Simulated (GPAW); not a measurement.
Crystal: Y.

```xyz
2
Lattice="3.6474 0.0000 0.0000 -1.8237 3.1587 0.0000 0.0000 0.0000 5.7306" Properties=species:S:1:pos:R:3 pbc="T T T"
Y     1.8237    1.0529    4.2980
Y     0.0000    2.1058    1.4326
```

| Quantity | Value |
| --- | --- |
| Program | GPAW 26.7.0 |
| Task | relaxation of cell and atoms |
| Functional | PBE |
| Dispersion | D4 |
| Potentials or basis | GPAW PAW data sets (gpaw-data 1.2.1) |
| Cutoff | 600 eV |
| Basis | pw |
| k mesh | 6 × 6 × 4 |
| Occupations | fermi-dirac, width 0.05 eV |
| Spin | no spin polarisation |

At the start: pressure -1.3 GPa; volume 33.01 Å³/atom.

Q: How do energy, volume and symmetry change on relaxing?

A: Over 3 steps the energy falls by 4.8 meV/atom and the volume is 31.93 Å³/atom (-3.3 %); space group P6_3/mmc (No. 194, to 0.05 Å).

Step by step:
```tsv
step	energy change (eV)	largest force (eV/Å)	pressure (GPa)	volume (Å³)
1	0.0000	0.0000	-1.28	66.02
2	-0.0030	0.0001	-1.06	65.65
3	-0.0097	0.0000	0.09	63.86
```

Final structure:
```
Y
1.0
     3.61821    0.00000    0.00000
    -1.80911    3.13346    0.00000
     0.00000    0.00000    5.63229
Y
2
Direct
  0.66667 0.33333 0.75000
  0.33333 0.66667 0.25000
```

Caveat: the real-space grid changes only in steps as the cell moves; pairwise dispersion overbinds metals, which lowers pressure and volume.

Run time: the PBE+D4 cell relaxation behind this (2 atoms in its input) took 35 s on one thread of Intel Xeon 6975P-C (Granite Rapids). The host was shared with other jobs, which can slow a run.
